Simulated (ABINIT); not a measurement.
Input of an ABINIT 10.8.3 (patched build) run:

run.abi

```
# Pseudopotentials
pp_dirpath "./"
pseudos "Zr.LDA_PW-JTH.xml, O.LDA_PW-JTH.xml"

# Structure
acell 3*1.0
rprim
     6.7956441168     0.0000000000     0.0000000000
     0.0000000000     6.7956441168     0.0000000000
     0.0000000000     0.0000000000     9.7831121472
ntypat 2
znucl 40 8
natom 6
typat 1 1 2 2 2 2
xred
     0.5000000000     0.5000000000     0.5000000000
     0.0000000000     0.0000000000     0.0000000000
     0.5000000000     0.0000000000     0.7970000000
     0.5000000000     0.0000000000     0.2970000000
     0.0000000000     0.5000000000     0.7030000000
     0.0000000000     0.5000000000     0.2030000000

# Plane-wave basis
ecut 23.0
pawecutdg 45.0

# k points
kptopt 1
ngkpt 6 6 4
nshiftk 1
shiftk 0.0 0.0 0.0

# Exchange and correlation
ixc 7

# Bands and occupations
nband 29
occopt 3
tsmear 0.05 eV

# SCF cycle
nstep 100
tolvrs 1.0e-9

# Output
iomode 3
prtwf 0
prtden 0
prteig 0
prtebands 0
```

Potentials or basis: JTH PAW LDA v2.0.

Run with:

```console
$ abinit run.abi > log 2>&1
```

Question: Estimate the largest force.

Answer: 0.089 eV/Å.

Question: Predict the pressure.

Answer: -8.2 GPa.

Question: Predict the band gap on the k mesh.

Answer: 3.91 eV, indirect (least direct gap 4.02 eV).

Forces on the atoms (eV/Å):
```
Zr   0.000  0.000  0.000
Zr   0.000  0.000  0.000
O    0.000  0.000  0.089
O    0.000  0.000  0.089
O    0.000  0.000 -0.089
O    0.000  0.000 -0.089
```

A k mesh can miss the band edges. As with any semilocal functional, this LDA gap is likely too small.

The LDA single point behind this (6 atoms in its input) took 54 s (wall time) on one thread of Arm Neoverse V2. The host was shared, so the time is rough.
